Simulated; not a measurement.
Input, command and steps of a relaxation.

```yaml
crystal:
  lattice:
    - [-3.3264, 3.3264, 2.90355]
    - [3.3264, -3.3264, 2.90355]
    - [3.3264, 3.3264, -2.90355]
  atoms:
    - { symbol: Ti, position: [0.25, 0.25, 0.0] }
    - { symbol: Ti, position: [0.75, 0.75, 0.0] }
    - { symbol: Sb, position: [0.65159, 0.15159, 0.80318] }
    - { symbol: Sb, position: [0.15159, 0.34841, 0.5] }
    - { symbol: Sb, position: [0.34841, 0.84841, 0.19682] }
    - { symbol: Sb, position: [0.84841, 0.65159, 0.5] }
basis:
  ecutwfc: 500
kpoints:
  mp_grid: { grid: [8, 8, 8] }
hamiltonian:
  xc: r2scan
scf:
  occupations: { method: gaussian, width: 0.1 }
output:
  forces: true
  stress: true
  eigenvalues: true
relax:
  adjacent_minimum: "off"
  f_tol: 0.01
  max_steps: 40
```

```bash
dft run input.yaml --threads 1 --pin off --max-ram 2560MiB --backend cpu --events-out ev --progress --plain --runs-dir out
```

Theory: DFT r2SCAN, scalar-relativistic, plane waves, PAW.

Of 3 frames 3 are shown, positions in Å and forces in eV/Å; the SCF threshold varies from step to step. The mark taken_back stands on steps that the optimiser undid.

```xyz
6
Lattice="-3.3264 3.3264 2.9036 3.3264 -3.3264 2.9036 3.3264 3.3264 -2.9036" Properties=species:S:1:pos:R:3:forces:R:3 pbc="T T T" step=1 free_energy_over_end_meV_per_atom=0.05
Ti    0.0000    0.0000    1.4518    0.0000    0.0000    0.0000
Ti    0.0000    0.0000    4.3553    0.0000    0.0000    0.0000
Sb    1.0085    4.3349    0.0000    0.0343    0.0343    0.0000
Sb    2.3179    1.0085    0.0000   -0.0343    0.0343    0.0000
Sb    2.3179   -1.0085    2.9036   -0.0343   -0.0343    0.0000
Sb    1.0085    2.3179    2.9036    0.0343   -0.0343    0.0000
6
Lattice="-3.3264 3.3264 2.9036 3.3264 -3.3264 2.9036 3.3264 3.3264 -2.9036" Properties=species:S:1:pos:R:3:forces:R:3 pbc="T T T" step=2 free_energy_over_end_meV_per_atom=0.25 taken_back
Ti    0.0000    0.0000    1.4518    0.0000    0.0000    0.0000
Ti    0.0000    0.0000    4.3553    0.0000    0.0000    0.0000
Sb    1.0161    4.3425    0.0000   -0.0709   -0.0709    0.0000
Sb    2.3103    1.0161    0.0000    0.0709   -0.0709    0.0000
Sb    2.3103   -1.0161    2.9036    0.0709    0.0709    0.0000
Sb    1.0161    2.3103    2.9036   -0.0709    0.0709    0.0000
6
Lattice="-3.3264 3.3264 2.9036 3.3264 -3.3264 2.9036 3.3264 3.3264 -2.9036" Properties=species:S:1:pos:R:3:forces:R:3 pbc="T T T" step=3 free_energy_over_end_meV_per_atom=0.00
Ti    0.0000    0.0000    1.4518    0.0000    0.0000    0.0000
Ti    0.0000    0.0000    4.3553    0.0000    0.0000    0.0000
Sb    1.0109    4.3373    0.0000    0.0001    0.0001    0.0000
Sb    2.3155    1.0109    0.0000   -0.0001    0.0001    0.0000
Sb    2.3155   -1.0109    2.9036   -0.0001   -0.0001    0.0000
Sb    1.0109    2.3155    2.9036    0.0001   -0.0001    0.0000
```

It took 2.7 min on 1 thread of Arm Neoverse V2, on a shared host, peak memory 1 GiB.